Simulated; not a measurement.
YS: sound and stiffness along [100], [110] and [111]

Method: DFT PBEsol, scalar-relativistic, plane waves, PAW. Cutoff 420 eV, 14×14×14 k-points (Γ-centred), Fermi-Dirac smearing of 0.15 eV. No spin polarisation.

The cell, relaxed at this level:
```cif
data_structure
_symmetry_space_group_name_H-M 'Fm-3m'
_symmetry_Int_Tables_number 225
_cell_length_a 5.4620
_cell_length_b 5.4620
_cell_length_c 5.4620
_cell_angle_alpha 90.000
_cell_angle_beta 90.000
_cell_angle_gamma 90.000
_cell_volume 162.95
loop_
_atom_site_label
_atom_site_type_symbol
_atom_site_symmetry_multiplicity
_atom_site_Wyckoff_symbol
_atom_site_fract_x
_atom_site_fract_y
_atom_site_fract_z
_atom_site_occupancy
Y1 Y 4 b 0.50000 0.00000 0.00000 1
S1 S 4 a 0.00000 0.00000 0.00000 1
```

In a metal, frequencies and elastic constants depend on the k mesh and the smearing, soft modes and shear constants most. Spin polarisation was left out, and a magnetic state may lie lower.

With ions relaxed, on the cubic axes: C11 = 256.8, C12 = 25.7, C44 = 25.7 GPa. The density is 4.931 g/cm³.

Task: Is the crystal stable against strain, and how anisotropic is it?

Result: Born's conditions hold: C11 + 2C12 = 308.1, C11 − C12 = 231.1 and C44 = 25.7 GPa are all positive. B = (C11 + 2C12)/3 = 102.7 GPa. The two shear moduli are C44 and C′ = (C11 − C12)/2 = 115.6 GPa, so Zener's ratio is A = C44/C′ = 0.22: the shear C44 is the soft one, as in NaCl, KCl, the halide perovskites and the bcc metals V, Nb, Cr and Mo. The Cauchy pressure C12 − C44 is 0.0 GPa; it would vanish for pair forces between atoms on inversion centres at zero pressure, and here it is small.

Task: Give the sound speeds along the three symmetry directions.

Result: The Christoffel equation gives ρv² for each branch:
```
direction branch                    ρv²    GPa v (m/s)
    [100]              L                    C11  256.8     7216
    [100]         T (×2) C44   25.7     2282
    [110]              L   (C11 + C12 + 2C44)/2  166.9     5818
    [110]   T, u ∥ [001]                    C44   25.7     2282
    [110]  T, u ∥ [1-10]          (C11 − C12)/2  115.6     4841
    [111]              L  (C11 + 2C12 + 4C44)/3  136.9     5270
    [111]         T (×2) (C11 − C12 + C44)/3   85.6     4166
```

Task: How does Young's modulus depend on direction?

Result: Inverting gives S11 = 3.966, S12 = -0.360, S44 = 38.941 TPa⁻¹. Along a unit vector (l, m, n), 1/E = S11 − 2(S11 − S12 − S44/2)(l²m² + m²n² + n²l²), where the last bracket is 0, 1/4 and 1/3 for [100], [110] and [111]: E = 252, 87 and 71 GPa. With A < 1 the cube edge is stiffest. For a film on (001), the biaxial modulus is C11 + C12 − 2C12²/C11 = 277 GPa and the normal strain is −2C12/C11 = -0.20 times the in-plane one.

Wall-clock times: PBEsol elastic-constant run (2 atoms), 36 s on one thread of Intel Xeon 6975P-C (Granite Rapids); PBEsol phonon run, 37 s on one thread of Arm Neoverse V2. Launch command: `dft run input.yaml --threads 1 --pin off --max-ram 3072MiB --backend cpu --events-out ev --progress --plain --runs-dir out`. The times give a sense of scale, and aren't a controlled comparison. The hosts were shared, so the times are rough. The program was a development build.
